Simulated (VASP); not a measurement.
# Can a plain input be trusted? Band structure, 10 materials

Plain means here: the program's defaults. The error is the difference from a run with the tightest settings of the same material.

| Material | Functional | Tolerance | Band energies at the path's corners: error (eV) | Worst error over its tolerance |
|---|---|---|---|---|
| Ti (Fm-3m) | RPBE | band energies at the path's corners within 0.1 eV | 0.12 | 1.2 |
| Hf (Im-3m) | LDA | band energies at the path's corners within 0.1 eV | 0.07 | 0.69 |
| Au (Im-3m) | RPBE | band energies at the path's corners within 0.1 eV | 0.27 | 2.7 |
| In (I4/mmm) | LDA | band energies at the path's corners within 0.1 eV | 0.11 | 1.1 |
| FeO (Fm-3m) | PBE+U | band energies at the path's corners within 0.02 eV | 0.034 | 1.7 |
| Fe (Im-3m) | AM05 | band energies at the path's corners within 0.1 eV | 0.05 | 0.49 |
| Zr (Im-3m) | PBE | band energies at the path's corners within 0.02 eV | 0.049 | 2.4 |
| Pd (P6_3/mmc) | PBE | band energies at the path's corners within 0.02 eV | 0.038 | 1.9 |
| Nb₃Sn (Pm-3n) | PBE | band energies at the path's corners within 0.1 eV | 0.09 | 0.89 |
| Mo₃Si (Pm-3n) | revPBE | band energies at the path's corners within 0.1 eV | 0.09 | 0.94 |

6 of the 10 plain inputs miss the tolerance; the largest miss is Au (Im-3m), at 2.7 times it.

## A tuned input: Au (Im-3m), band structure

RPBE; PAW potentials Au (PBE set).

INCAR:
```
SYSTEM = Au
GGA = RP ; ISMEAR = -1
SIGMA = 0.15 ; LWAVE = .FALSE.
LCHARG = .FALSE. ; NBANDS = 11
PREC = SingleN ; LASPH = .TRUE.
LREAL = .FALSE. ; ALGO = Normal
EDIFF = 1E-6 ; NELM = 120
GGA_COMPAT = .FALSE. ; ENCUT = 230
LMAXMIX = 4
```

KPOINTS:
```
Automatic mesh
0
Gamma
  18 18 18
  0 0 0
```

KPOINTS_OPT:
```
path GHNGPH,PN
12
line-mode
reciprocal
 0.0000000000  0.0000000000  0.0000000000  G
 0.5000000000 -0.5000000000  0.5000000000  H

 0.5000000000 -0.5000000000  0.5000000000  H
 0.0000000000  0.0000000000  0.5000000000  N

 0.0000000000  0.0000000000  0.5000000000  N
 0.0000000000  0.0000000000  0.0000000000  G

 0.0000000000  0.0000000000  0.0000000000  G
 0.2500000000  0.2500000000  0.2500000000  P

 0.2500000000  0.2500000000  0.2500000000  P
 0.5000000000 -0.5000000000  0.5000000000  H

 0.2500000000  0.2500000000  0.2500000000  P
 0.0000000000  0.0000000000  0.5000000000  N
```

POSCAR:
```
Au
1.0
   -1.6572690000      1.6572690000      1.6572690000
    1.6572690000     -1.6572690000      1.6572690000
    1.6572690000      1.6572690000     -1.6572690000
Au
1
Direct
    0.0000000000      0.0000000000      0.0000000000
```

Commands:
```
cat potpaw_PBE.64/Au/POTCAR > POTCAR
mpirun -np 1 vasp_std > vasp.out
```

Wall time of the runs: AM05 relaxation, 5.9 min on one MPI rank; RPBE relaxation (2 runs), 4.2 to 11 min each on one MPI rank; LDA relaxation, 8.3 min on one MPI rank; PBE relaxation (3 runs), 5.4 to 24 min each on 1 to 4 MPI ranks; LDA relaxation with spin-orbit coupling, 11 min on 4 MPI ranks; PBE+U relaxation (2 atoms), 23 min on 2 MPI ranks; revPBE relaxation (8 atoms), 23 min on 2 MPI ranks. They ran on various AMD EPYC and Intel Xeon processors. The times give a sense of scale, and aren't a controlled comparison. The hosts were shared with other jobs, which can slow a run.
